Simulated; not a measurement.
# How far is PAW off for Li$_{3}$Hg?

```
Li Hg
1.0
     0.00000    3.34611    3.28050
     3.34611    0.00000    3.28050
     3.34611    3.34611    0.00000
Li Hg
3 1
Cartesian
  1.6731 1.6731 1.6402
  5.0192 5.0192 4.9207
  3.3461 3.3461 3.2805
  0.0000 0.0000 0.0000
```

Atom numbers follow the list: Li1, Li2, Li3, Hg4.

The cell comes from COD entry 1539517, which wasn't checked; take it as a given geometry. It is an old determination, and later ones may differ. The listed cell was then made from it by scaling, straining or moving an atom.

Spin–orbit coupling is left out, though it moves levels of the heavy atoms by tenths of an eV or more.

Levels of theory: DFT, LDA, PAW with the program's default frozen-core files, scalar-relativistic; DFT, LDA, all-electron PAW with datasets made for the crystal, scalar-relativistic; DFT, LDA, all-electron LAPW, scalar-relativistic.

For PAW: a Γ-centred 10×10×10 k mesh, Fermi–Dirac smearing of 0.08 eV, cutoff 420 eV, no spin polarisation; the PAW files were made with PBE, and the program remakes their frozen cores for this functional. The crystal-made all-electron datasets (AE datasets) take a cutoff of 260 eV at this cell. LAPW targets a basis error of 0.5 meV/atom. The runs share mesh, smearing and spin set-up. Plane-wave (PAW) pressures include the program's estimate of the Pulay term.

Stress and pressure are positive in compression.

The change that made this cell: equal xx and yy strain of +2 %.

| quantity | PAW | AE datasets | LAPW |
| --- | --- | --- | --- |
| pressure (GPa) | -3.62 | -3.61 | -3.61 |
| stress xx (GPa) | -3.64 | -3.63 | -3.63 |
| stress zz (GPa) | -3.58 | -3.57 | -3.57 |

PAW's pressure differs from the LAPW value by about 0.01 GPa or less.

Timing: 3 timed runs behind this (inputs of 4 atoms) needed 7.6 to 34 s of wall time each, on one thread of Arm Neoverse V2. Launch command: `dft run input.yaml --threads 1 --pin off --max-ram 4096MiB --backend cpu --events-out ev --progress --plain --runs-dir out`. The hosts were shared with other jobs. The program was a development build.
